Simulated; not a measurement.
The system is TaNi3.

```
Ta Ni
1.0
    -1.81350    1.81350    3.72750
     1.81350   -1.81350    3.72750
     1.81350    1.81350   -3.72750
Ta Ni
1 3
Direct
  0.00000 0.00000 0.00000
  0.50000 0.50000 0.00000
  0.25000 0.75000 0.50000
  0.75000 0.25000 0.50000
```

- Program: an electronic-structure code
- Task: single point
- Functional: PBE
- Potentials or basis: built-in PAW
- Cutoff: 420 eV (not typed: the program's choice for these potentials)
- k mesh: 10 × 10 × 10
- Occupations: fermi-dirac, width 0.05 eV
- Spin: collinear spin, ferromagnetic start
- Starting moments: [0.0, 1.0, 1.0, 1.0] μB

On this cell: pressure 2.4 GPa; largest force under 0.003 eV/Å; net moment 0.00 μB per cell; band gap on the k mesh none (metal or under the smearing width).

The same run follows on a disturbed copy (atoms moved at random, drawn with an rms of 0.05 Å):

```
Ta Ni
1.0
    -1.81350    1.81350    3.72750
     1.81350   -1.81350    3.72750
     1.81350    1.81350   -3.72750
Ta Ni
1 3
Direct
  0.00710 0.00209 0.00989
  0.48994 0.49835 0.98449
  0.24538 0.75721 0.50505
  0.73319 0.23473 0.46878
```

Q: What changes?

A: The energy (extrapolated to zero smearing) moves by +15.2 meV/atom; pressure 3.1 GPa; largest force 0.819 eV/Å; net moment 0.00 μB per cell; band gap on the k mesh none (metal or under the smearing width).

Forces in eV/Å, atoms in the order of the input:
```
Ta  -0.240 -0.758 -0.028
Ni   0.099  0.375 -0.132
Ni  -0.493 -0.132  0.096
Ni   0.634  0.515  0.065
```

Stress tensor (GPa, compression positive):
```
 2.97  0.38 -0.65
 0.38  2.93  0.36
-0.65  0.36  3.40
```

Caveats: the starting moments weren't kept.

Of two timed runs behind this (PBE single point; inputs of 4 atoms), the shorter took 19 s of wall time and the longer 3 min, on 2 threads of Arm Neoverse V2. Launch command: `dft run input.yaml --threads 2 --pin off --max-ram 5120MiB --backend cpu --events-out ev --progress --plain --runs-dir out`. The hosts were shared, so the times are rough. The program was a development build.
